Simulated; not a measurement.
# ScAg4: compression at zero temperature

An exercise on one series of results from a longer session: the logs are not shown, and one member is left open.

Method: DFT PBEsol, scalar-relativistic, plane waves, PAW.

## The structure to begin with

The structure is tetragonal, space group I4/m (No. 87). Conventional cell: a = 6.574 Å, b = 6.574 Å, c = 4.069 Å, α = 90.00°, β = 90.00°, γ = 90.00°. Sc (site symmetry 4/m) is surrounded by 12 Ag at 2.91 to 2.94 Å. Around Ag (site symmetry m) lie 3 Sc at 2.91 to 2.94 Å and 9 Ag at 2.91 to 2.94 Å.

As a file:

```cif
data_structure
_symmetry_space_group_name_H-M 'P 1'
_symmetry_Int_Tables_number 1
_cell_length_a 5.0742
_cell_length_b 5.0742
_cell_length_c 5.0742
_cell_angle_alpha 99.249
_cell_angle_beta 99.249
_cell_angle_gamma 132.729
_cell_volume 87.92
loop_
_atom_site_label
_atom_site_type_symbol
_atom_site_fract_x
_atom_site_fract_y
_atom_site_fract_z
_atom_site_occupancy
Sc1 Sc 0.00000 0.00000 0.00000 1
Ag1 Ag 0.60000 0.20000 0.80000 1
Ag2 Ag 0.80000 0.60000 0.40000 1
Ag3 Ag 0.40000 0.80000 0.20000 1
Ag4 Ag 0.20000 0.40000 0.60000 1
```

The structure comes from the Crystallography Open Database.

The first run:

(A quick probe on a coarse mesh, which set the mesh and smearing, is not shown.)

The input, input.yaml:

```yaml
crystal:
  lattice:
    - [-3.287, 3.287, 2.0343]
    - [3.287, -3.287, 2.0343]
    - [3.287, 3.287, -2.0343]
  atoms:
    - { symbol: Sc, position: [0.0, 0.0, 0.0] }
    - { symbol: Ag, position: [0.6, 0.2, 0.8] }
    - { symbol: Ag, position: [0.8, 0.6, 0.4] }
    - { symbol: Ag, position: [0.4, 0.8, 0.2] }
    - { symbol: Ag, position: [0.2, 0.4, 0.6] }
basis:
  ecutwfc: 420
kpoints:
  mp_grid: { grid: [10, 10, 10] }
hamiltonian:
  xc: pbesol
scf:
  occupations: { method: gaussian, width: 0.1 }
output:
  forces: true
  stress: true
  eigenvalues: true
relax:
  adjacent_minimum: "off"
  f_tol: 0.005
  max_steps: 80
  cell: { stress_tol: 0.05 }
```

Launch:

```sh
$ dft run input.yaml --threads 1 --pin off --max-ram 2560MiB --backend cpu --events-out ev --progress --plain --runs-dir out
```

Among the steps run: The relaxation; Relaxing at -3 GPa; Target pressure 3 GPa; 8 GPa; Target pressure 15 GPa; 30 GPa; Target pressure 60 GPa.

One of the session's tables, all rows but one given; the rest of the session is left out.

Lengths are those of the vectors of the cell that was run:

```
P (GPa)  V (Å³/atom)  a (Å)  b (Å)  c (Å)  ΔH (eV/atom)
     -3        17.67  5.083  5.083  5.083        -0.326
      0        17.18  5.035  5.035  5.035         0.000
      3        16.76  4.993  4.993  4.993         0.318
      8        16.17  4.934  4.934  4.934         0.831
     15        15.52  4.867  4.867  4.867         1.523
     30            ?      ?      ?      ?             ?
     60        13.16  4.603  4.603  4.603         5.501
```

Q: Estimate the row for P (GPa) = 30 from the others.

Worked estimate for «V (Å³/atom)». A straight line through the neighbours (15, 15.52) and (60, 13.16) gives 15.52 + (13.16 − 15.52) × (30 − 15) / (60 − 15) = 14.73; a parabola fitted to 3 rows on both sides gives 14.38.

**Answer.** V (Å³/atom): 14.49; a (Å): 4.754; b (Å): 4.754; c (Å): 4.754; ΔH (eV/atom): 2.924. In «V (Å³/atom)» the line misses by +0.24 and the parabola by -0.11.

ΔH is E + PV over the energy at zero pressure; a, b and c are the vectors of the computed cell. 

Caveats from the session: The start is a reported cell, which holds thermal expansion that this zero-temperature run lacks.

Timing: 8 timed runs behind this (inputs of 5 atoms) took 10 s to 4.3 min of wall time each (median 2.4 min), on one thread of Arm Neoverse V1. For example: PBEsol single point, 10 s; PBEsol cell relaxation, 3.3 min. This isn't a like-for-like benchmark. The hosts were shared, and the program was a development build.
